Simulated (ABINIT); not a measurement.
InTe:

```xyz
2
Lattice="0.0000 3.0800 3.0800 3.0800 0.0000 3.0800 3.0800 3.0800 0.0000" Properties=species:S:1:pos:R:3 pbc="T T T"
Te    3.0800    3.0800    3.0800
In    0.0000    0.0000    0.0000
```

Base run:

* Program: ABINIT 10.8.3 (patched build)
* Functional: PBEsol
* Potentials or basis: JTH PAW PBE v2.0
* Cutoff: 599 eV
* k mesh: 5 × 5 × 5
* Occupations: fermi-dirac, width 0.05 eV
* Spin: no spin polarisation

Its results: band gap on the k mesh none (metal or under the smearing width); pressure -0.2 GPa.

Problem. The run is repeated on the same cell with these changes: k mesh from 5 × 5 × 5 to 3 × 3 × 3. What comes out?

Solution. Band gap on the k mesh none (metal or under the smearing width); pressure 0.4 GPa.

Caveats: some runs use coarse meshes; the PAW data sets were made with another functional, which shifts forces and pressure a little.

Run times: of two timed runs behind this (PBEsol single point; inputs of 2 atoms), the shorter needed 11 s of wall time and the longer 16 s, on one thread of Arm Neoverse V1. Launch command: `abinit run.abi > log 2>&1`. The hosts were shared, so the times are rough.
